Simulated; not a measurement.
From three elastic constants to directional properties of HfRh3

Computed with an electronic-structure code, DFT PBEsol, scalar-relativistic, plane waves, PAW. Cutoff 420 eV, 12×12×12 k-points (Γ-centred), Fermi-Dirac smearing of 0.15 eV. No spin polarisation.

Relaxed structure:
Space group Pm-3m (No. 221). a = 3.897 Å, b = 3.897 Å, c = 3.897 Å, α = 90.00°, β = 90.00°, γ = 90.00°
```csv
atom,site,symmetry,x,y,z
Hf,1a,m-3m,0.0000,0.0000,0.0000
Rh,3c,4/mm.m,0.0000,0.5000,0.5000
```

In a metal, frequencies and elastic constants depend on the k mesh and the smearing, soft modes and shear constants most. Spin–orbit coupling is left out, which can shift energies with elements as heavy as these.

With ions relaxed, on the cubic axes: C11 = 350.0, C12 = 189.9, C44 = 164.1 GPa. The density is 13.665 g/cm³.

Q: Is the crystal stable against strain, and how anisotropic is it?

A: Born's conditions hold: C11 + 2C12 = 729.8, C11 − C12 = 160.1 and C44 = 164.1 GPa are all positive. B = (C11 + 2C12)/3 = 243.2 GPa. The two shear moduli are C44 and C′ = (C11 − C12)/2 = 80.1 GPa, so Zener's ratio is A = C44/C′ = 2.05: the tetragonal shear C′ is the soft one, as in many fcc and bcc metals and zincblende crystals. The Cauchy pressure C12 − C44 is 25.7 GPa; it would vanish for pair forces between atoms on inversion centres at zero pressure, and a positive value is usual with metallic or many-body binding.

Q: Give the sound speeds along the three symmetry directions.

A: The Christoffel equation gives ρv² for each branch:
```csv
direction,branch,ρv²,GPa,v (m/s)
[100],L,C11,350.0,5061
[100],T (×2),C44,164.1,3466
[110],L,(C11 + C12 + 2C44)/2,434.1,5636
[110],"T, u ∥ [001]",C44,164.1,3466
[110],"T, u ∥ [1-10]",(C11 − C12)/2,80.1,2421
[111],L,(C11 + 2C12 + 4C44)/3,462.1,5815
[111],T (×2),(C11 − C12 + C44)/3,108.1,2812
```

Q: How does Young's modulus depend on direction?

A: Inverting gives S11 = 4.620, S12 = -1.625, S44 = 6.092 TPa⁻¹. Along a unit vector (l, m, n), 1/E = S11 − 2(S11 − S12 − S44/2)(l²m² + m²n² + n²l²), where the last bracket is 0, 1/4 and 1/3 for [100], [110] and [111]: E = 216, 331 and 402 GPa. With A > 1 the body diagonal is stiffest. For a film on (001), the biaxial modulus is C11 + C12 − 2C12²/C11 = 334 GPa and the normal strain is −2C12/C11 = -1.08 times the in-plane one.

Wall time of the runs: PBEsol elastic-constant run (4 atoms), 2.9 min; PBEsol phonon run, 14 min. They ran on one thread of Arm Neoverse V2. Launch command: `dft run input.yaml --threads 1 --pin off --max-ram 3072MiB --backend cpu --events-out ev --progress --plain --runs-dir out`. The times give a sense of scale, and aren't a controlled comparison. The hosts were shared with other jobs. The program was a development build.
